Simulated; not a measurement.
## HgTe: the effect of functional

The system is HgTe.

```
CELL_PARAMETERS angstrom
-3.10534 3.10534 1.58999
3.10534 -3.10534 1.58999
3.10534 3.10534 -1.58999
ATOMIC_POSITIONS crystal
Hg 0.75000 0.25000 0.50000
Te 0.00000 0.00000 0.00000
```

Measurements of this composition are mostly on another form, of space group No. 216.

The cell isn't the ideal one: volume scaled by 1.06.

Alike in all runs:

| Property | Result |
| --- | --- |
| Program | unnamed code |
| Task | single point |
| Potentials or basis | all-electron LAPW, scalar-relativistic |
| Cutoff | 198 eV (chosen from the basis error) |
| Basis error allowed | 0.001 eV/atom |
| k mesh | 10 × 10 × 10 |
| Occupations | fermi-dirac, width 0.05 eV |
| Spin | no spin polarisation |

Task: One run gave: pressure -5.0 GPa. Which functional did it use?
A. LDA
B. PBEsol
C. r2SCAN

Result: B.

| functional | pressure (GPa) |
| --- | --- |
| LDA | -6.4 |
| PBEsol | -5.0 |
| r2SCAN | -3.1 |

Wall times with 2 atoms in the input: LDA single point, 55 s; PBEsol single point, 58 s; r2SCAN single point, 66 s. They ran on one thread of Arm Neoverse V2. The times give a sense of scale, and aren't a controlled comparison. The hosts were shared, so the times are rough. The program was a development build.
